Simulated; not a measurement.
Structure: SrHfO3 (I4/mcm) from a database structure, at its r2SCAN minimum. It is tetragonal, I4/mcm (No. 140); a = 5.743 Å, c = 8.294 Å in the conventional setting, 13.68 Å³ an atom. Around Sr lie 8 O at 2.61–2.87 Å; around Hf lie 6 O at 2.07–2.08 Å; around O lie 2 Hf at 2.08 Å and 2 Sr at 2.61 Å; around O lie 2 Hf at 2.07 Å and 4 Sr at 2.87 Å.

```cif
data_structure
_symmetry_space_group_name_H-M 'I4/mcm'
_symmetry_Int_Tables_number 140
_cell_length_a 5.7426
_cell_length_b 5.7426
_cell_length_c 8.2942
_cell_angle_alpha 90.000
_cell_angle_beta 90.000
_cell_angle_gamma 90.000
_cell_volume 273.52
loop_
_atom_site_label
_atom_site_type_symbol
_atom_site_symmetry_multiplicity
_atom_site_Wyckoff_symbol
_atom_site_fract_x
_atom_site_fract_y
_atom_site_fract_z
_atom_site_occupancy
Sr1 Sr 4 b 0.50000 0.00000 0.25000 1
Hf1 Hf 4 c 0.50000 0.50000 0.00000 1
O1 O 8 h 0.19585 0.69585 0.00000 1
O2 O 4 a 0.50000 0.50000 0.25000 1
```

5 runs of the program on this cell differ in the functional (and in the settings that go with it). Levels are in eV from each run's valence top; v1 is the last filled band, c1 the first empty one.

Run A, mean stress 0.0 GPa (compression positive):
```tsv
point	v2	v1	c1	c2
Γ	-0.03	-0.03	4.70	4.70
X	-0.27	0.00	5.08	6.72
P	-0.41	-0.41	6.15	6.15
N	-0.26	-0.26	6.41	6.41
```

Run B, mean stress +3.9 GPa (compression positive):
```tsv
point	v2	v1	c1	c2
Γ	-0.01	-0.01	4.17	4.17
X	-0.24	0.00	4.55	6.17
P	-0.40	-0.40	5.62	5.62
N	-0.25	-0.25	5.85	5.85
```

Run C, mean stress -2.1 GPa (compression positive):
```tsv
point	v2	v1	c1	c2
Γ	-0.06	-0.06	6.87	6.87
X	-0.34	0.00	7.29	9.05
P	-0.44	-0.44	8.44	8.44
N	-0.30	-0.30	8.68	8.68
```

Run D, mean stress +0.4 GPa (compression positive):
```tsv
point	v2	v1	c1	c2
Γ	-0.06	-0.06	6.27	6.27
X	-0.31	0.00	6.68	8.42
P	-0.44	-0.44	7.83	7.83
N	-0.29	-0.29	8.05	8.05
```

Run E, mean stress +0.1 GPa (compression positive):
```tsv
point	v2	v1	c1	c2
Γ	-0.06	-0.06	6.48	6.48
X	-0.32	0.00	6.91	8.66
P	-0.44	-0.44	8.06	8.06
N	-0.30	-0.30	8.28	8.28
```

Problem. Match the runs to PBE, r2SCAN, DDH-PBE0, PBE0, r2SCAN0.

Solution. A is r2SCAN, B is PBE, C is r2SCAN0, D is DDH-PBE0, E is PBE0. In order of the gap: PBE 4.17, r2SCAN 4.70, DDH-PBE0 6.27, PBE0 6.48, r2SCAN0 6.87 eV.

The values are computed, spin-unpolarised, and not measurements.

No spin-orbit coupling is included; it can move band edges with weight on the heavy atoms by tenths of an eV.

The program warns that its thresholds are loose for a hybrid's stress.

The meshes of the hybrids are coarse, so their gaps aren't converged to the digits shown.

Time and hardware: 8 timed runs behind this (inputs of 10 atoms) needed 11 s to 4 min of wall time each (median 1.7 min), on 4 threads of Arm Neoverse V2. Among them: PBE band structure, 11 s; r2SCAN single point, 13 s; PBE relaxation, 33 s; r2SCAN relaxation, 49 s; PBE0 single point, 2.6 min; r2SCAN0 single point, 4 min. Launch command: `dft run input.yaml --threads 4 --pin off --max-ram 7372MiB --backend cpu --events-out ev --progress --plain --runs-dir out`. This isn't a like-for-like benchmark. The hosts were shared with other jobs. The program was a development build.
